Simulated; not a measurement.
## Settings and field gradients in As2S3

Cell: a structure deposited in the COD, taken as it stands.

```cif
data_As2S3
_symmetry_space_group_name_H-M 'P2_1/c'
_symmetry_Int_Tables_number 14
_cell_length_a 4.2560
_cell_length_b 9.5770
_cell_length_c 12.1914
_cell_angle_alpha 90.000
_cell_angle_beta 109.751
_cell_angle_gamma 90.000
loop_
_atom_site_label
_atom_site_type_symbol
_atom_site_symmetry_multiplicity
_atom_site_Wyckoff_symbol
_atom_site_fract_x
_atom_site_fract_y
_atom_site_fract_z
As1 As 4 e 0.4019 0.1917 0.2647
As5 As 4 e 0.1260 0.3212 0.4868
S9 S 4 e 0.8934 0.1213 0.4015
S13 S 4 e 0.3373 0.3972 0.3474
S17 S 4 e 0.5634 0.2935 0.1223
```

One atom of each set is listed.

Reference run. Computed with an electronic-structure code: DFT, PBE, plane waves and PAW, scalar-relativistic, 420 eV cutoff, Γ-centred 7×3×3 k-points, Fermi–Dirac smearing 0.02 eV.

It gives V_zz (10²¹ V/m²) S9 -17.64 (η 0.63), As5 -17.08 (η 0.09), among others. Each of these runs changes the input as listed (caps on SCF iterations aside):

A. scf.convergence.dr2_threshold: not typed → 1e-11
B. kpoints.mp_grid.grid: [7, 3, 3] → [1, 1, 1]

(1) How does each run end, and how far do the gradients move?

## Answers

(1) 

| run | S9 V_zz (η) | As5 V_zz (η) | largest change of a gradient tensor, all atoms | note |
| --- | --- | --- | --- | --- |
| A | -17.64 (0.63) | -17.08 (0.09) | 0.00 | converged |
| B | -21.9 (0.35) | -17.37 (0.28) | 4.80 | converged; mesh coarser than the reference's |

Run B moves them most, on S17 (V_zz from -17.40 to -21.4); against its own size the tensor moves most on As1 among sites above 0.3 (by 4.53, V_zz from -16.13 to -18.16). Run B holds the Γ point alone as its k-mesh, so its numbers aren't properties of the crystal.

On the reference run: The largest force is 0.3 eV/Å, so the atoms aren't at the calculated equilibrium and relaxing them would move these values.

Run times: 3 timed runs behind this (inputs of 20 atoms) took 7.3 s to 2 min of wall time each, on one thread of Arm Neoverse V2. Launch command: `dft run input.yaml --threads 1 --pin off --max-ram 3072MiB --backend cpu --events-out ev --progress --plain --runs-dir out`. The hosts were shared with other jobs. The program was a development build.
